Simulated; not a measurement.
# SnPt3 under changes of volume

One of the cells (16.000 Å³/atom); the others are scaled copies at fixed shape and fractional positions:

```
Pt Sn
1.0
     4.00000    0.00000    0.00000
     0.00000    4.00000    0.00000
     0.00000    0.00000    4.00000
Pt Sn
3 1
Direct
  0.50000 0.50000 0.00000
  0.50000 0.00000 0.50000
  0.00000 0.50000 0.50000
  0.00000 0.00000 0.00000
```

```yaml
Program: an electronic-structure code
Functional: LDA
Potentials_or_basis: built-in PAW
Cutoff: "420 eV (not typed: the program's choice for these potentials)"
k_mesh: 7 × 7 × 7
Occupations: fermi-dirac, width 0.05 eV
Spin: no spin polarisation
```

| volume (Å³/atom) | energy over the lowest point (meV/atom) | pressure (GPa) |
| --- | --- | --- |
| 15.040 | ? | ? |
| 15.360 | 7.75 | 6.7 |
| 15.680 | 0.00 | 1.2 |
| 16.000 | 2.50 | -3.6 |
| 16.320 | 14.06 | -7.8 |
| 16.640 | 33.54 | -11.6 |
| 16.960 | 59.97 | -14.8 |

Question: What does the run at 15.040 Å³/atom give?

Answer: Energy over the lowest point 27.19 meV/atom; pressure 12.9 GPa.

Worked out: A Birch-Murnaghan fit of order 3 (a polynomial in V^(-2/3)) to the other rows has its minimum at 15.76 Å³/atom with B0 = V·E''(V) = 245 GPa and B' = 5.4. It gives 27.21 meV/atom at 15.040 Å³/atom, against the run's 27.19, and -dE/dV = 12.9 GPa, against 12.9.

Energies are extrapolated to zero smearing.

Caveats: the PAW data sets come from PBE, with cores solved anew for the run's functional, which leaves a small shift of forces and pressure.

Time and hardware: 7 timed runs behind this (LDA single point; inputs of 4 atoms) needed 1.8 to 2.5 s of wall time each (median 1.9 s), on 2 threads of Arm Neoverse V1. Launch command: `dft run input.yaml --threads 2 --pin off --max-ram 5632MiB --backend cpu --events-out ev --progress --plain --runs-dir out`. The hosts were shared with other jobs. The program was a development build.
